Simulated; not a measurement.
A plane-wave DFT run (scalar-relativistic PAW potentials unless the input names others): input and command.

```yaml
crystal:
  lattice:
    - [0.0, 2.3835223083, 2.3835223083]
    - [2.3835223083, 0.0, 2.3835223083]
    - [2.3835223083, 2.3835223083, 0.0]
  atoms:
    - { symbol: Ca, position: [0.0, 0.0, 0.0] }
    - { symbol: O, position: [0.5, 0.5, 0.5] }
basis:
  ecutwfc: 420
kpoints:
  mp_grid: { grid: [8, 8, 8] }
hamiltonian:
  xc: gga
scf:
  occupations: { method: fixed }
  max_iter: 80
output:
  forces: true
  eigenvalues: true
  stress: true
```

```bash
dft run input.yaml --threads 1 --pin off --max-ram 1228MiB --backend cpu --events-out ev --progress --plain --runs-dir out
```

Question: Will this input run?

Answer: The program refuses it, because of an unknown functional (hamiltonian.xc: "pbesol" → "gga"). With the sound run's settings it is accepted.

Abridged log:
```
Error: YAML parse error: error: line 14 column 7: hamiltonian.xc: unknown variant `gga`, expected one of `lda`, `lda-pw`, `pw92`, `pbe`, `pbesol`, `rpbe`, `revpbe`, `blyp`, `pbe0`, `revpbe0`, `b3lyp`, `b3lyp5`, `hse06`, `wpbeh`, `hiss`, `lc_wpbe`, `cam_b3lyp`, `hf`, `r2scan`, `r2scanh`, `r2scan0`, `r2scan50`
  --> <input>:14:7
   |
12 |   mp_grid: { grid: [8, 8, 8] }
13 | hamiltonian:
14 |   xc: gga
   |       ^ hamiltonian.xc: unknown variant `gga`, expected one of `lda`, `lda-pw`, `pw92`, `pbe`, `pbesol`, `rpbe`, `revpbe`, `blyp`, `pbe0`, `revpbe0`, `b3lyp`, `b3lyp5`, `hse06`, `wpbeh`, `hiss`, `lc_wpbe`, `cam_b3lyp`, `hf`, `r2scan`, `r2scanh`, `r2scan0`, `r2scan50`
15 | scf:
16 |   occupations: { method: fixed }
   |
```